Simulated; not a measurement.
## The polar optical mode of GaN, worked through

Computed with DFT PBE, scalar-relativistic, plane waves, PAW. Cutoff 420 eV, 10×10×10 k-points (Γ-centred), fixed occupations. No spin polarisation. Phonons by linear response, acoustic sum rule imposed.

Equilibrium structure at this level:
```cif
data_structure
_symmetry_space_group_name_H-M 'P 1'
_symmetry_Int_Tables_number 1
_cell_length_a 3.2163
_cell_length_b 3.2163
_cell_length_c 3.2163
_cell_angle_alpha 60.000
_cell_angle_beta 60.000
_cell_angle_gamma 60.000
_cell_volume 23.53
loop_
_atom_site_label
_atom_site_type_symbol
_atom_site_fract_x
_atom_site_fract_y
_atom_site_fract_z
_atom_site_occupancy
Ga1 Ga 0.00000 0.00000 0.00000 1
N1 N 0.75000 0.75000 0.75000 1
```

The run warned that the force constants aren't converged on this k mesh, so the frequencies and all that is formed from them are rough.

Linear response gives ν_TO = 516.5 cm⁻¹, Born charges ±2.686 e (positive on Ga) and ε∞ = 6.149. The primitive cell holds 23.525 Å³, and the masses are 69.723 and 14.007 amu.

Q: Find ν_LO and the static dielectric constant.

A: The long-wave field adds a restoring force: ω_LO² − ω_TO² = Z*²e²/(ε_vac ε∞ μV). In these units ν_LO² − ν_TO² = 4.92064×10⁷ Z*²/(μ V ε∞) cm⁻², with μ = m₁m₂/(m₁ + m₂) = 11.664 amu: 210441 cm⁻². So ν_LO = √(516.5² + 210441) = 690.8 cm⁻¹, and the run gives 690.8. Lyddane–Sachs–Teller then gives ε0 = ε∞ (ν_LO/ν_TO)² = 11.00, against 11.00 in the run (it forms both from the same three quantities, so the match checks the arithmetic only). Between ν_TO and ν_LO the dielectric function is negative and an undamped crystal reflects fully: a reststrahlen band from 14.5 to 19.4 μm.

Q: What do the Clausius–Mossotti polarisability and the Szigeti charge come to?

A: With the Lorentz local field, α = (3V/4π)(ε∞ − 1)/(ε∞ + 2) = 3.55 Å³ for the pair, and e_S = 3Z*/(ε∞ + 2) = 0.99 e. The Born charge includes the electrons' response to the dipole's own local field, and e_S takes that enhancement out. The Lorentz field assumes point-like polarisable ions, a poor picture once ε∞ is this large, since the electron clouds then overlap or are shared, so both numbers are formal here.

Q: How strongly does a slow electron couple to the LO mode?

A: For one isotropic parabolic band, Fröhlich's constant is α_F = (1/ε∞ − 1/ε0) √(m* Ry/ħω_LO), with Ry = 13.606 eV, ħω_LO = 85.6 meV and m* in free-electron masses: α_F = 0.0717 × 12.60 × √m* = 0.90 √m*. The band mass isn't part of this run; for m* = 0.1, 0.3 and 1 it gives 0.29, 0.50, 0.90. In weak coupling the polaron lies α_F ħω_LO below the band edge (42 meV at m* = 0.3) with a mass m*(1 + α_F/6); past α_F of about 5 or 6 that expansion fails. A semilocal functional's ε∞ tends to be too large, which taken alone lowers α_F.

This zinc-blende form isn't the usual stable structure of the compound.

Cost: 1 run of about 0.92 core-minutes, on Arm Neoverse V1 (shared hosts).